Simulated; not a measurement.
**ZnCl2: computed properties**

Computed with DFT r2SCAN, scalar-relativistic, plane waves, PAW.

Settings: cutoff 500 eV, Γ-centred mesh 6×6×6 on the computed 6-atom cell, Gaussian smearing of 0.02 eV; no spin polarisation.

The structure is relaxed at this level of theory with its symmetry kept. Whether it is the stable form of this composition wasn't checked.

```cif
data_structure
_symmetry_space_group_name_H-M 'I-42d'
_symmetry_Int_Tables_number 122
_cell_length_a 5.5069
_cell_length_b 5.5069
_cell_length_c 10.1903
_cell_angle_alpha 90.000
_cell_angle_beta 90.000
_cell_angle_gamma 90.000
_cell_volume 309.03
loop_
_atom_site_label
_atom_site_type_symbol
_atom_site_symmetry_multiplicity
_atom_site_Wyckoff_symbol
_atom_site_fract_x
_atom_site_fract_y
_atom_site_fract_z
_atom_site_occupancy
Zn1 Zn 4 a 0.00000 0.00000 0.00000 1
Cl1 Cl 8 d 0.23409 0.25000 0.12500 1
```

```
Space group                                                                                                                                 : I-42d (No. 122)
Volume per atom                                                                                                                             : 25.75 Å³
Formation energy from the elements' standard states (uncorrected)                                                                           : -1.382 eV/atom
Generalised Kohn–Sham band gap                                                                                                              : 4.73 eV, direct at Γ
Löwdin character of the top 1 eV of the valence band                                                                                        : Cl 3p 92 %
Löwdin character of the lowest 1 eV of the conduction band                                                                                  : Zn 4s 66 %, Cl 3p 21 %, Cl 3s 10 %
Electron masses at the edge by Cartesian direction of the standard setting (m_e; degenerate bands sorted by energy; no spin-orbit coupling) : x: 0.46; y: 0.46; z: 0.44
Hole masses at the edge by Cartesian direction of the standard setting (m_e; degenerate bands sorted by energy; no spin-orbit coupling)     : x: 1.7; y: 1.7; z: 0.69
Bader charges (e)                                                                                                                           : Zn (2 in the cell) 1.18, Cl (4 in the cell) -0.59
```

Timing: 10 of the runs behind this (inputs of 2 to 6 atoms) needed 21 s to 4.3 min of wall time each (median 2.3 min), on one thread (processor not recorded). For example: r2SCAN fixed-volume relaxation (4 runs), 2.2 to 4.3 min each; r2SCAN cell relaxation, 3.5 min; r2SCAN single point, 3.5 min. This isn't a like-for-like benchmark. The program was a development build.
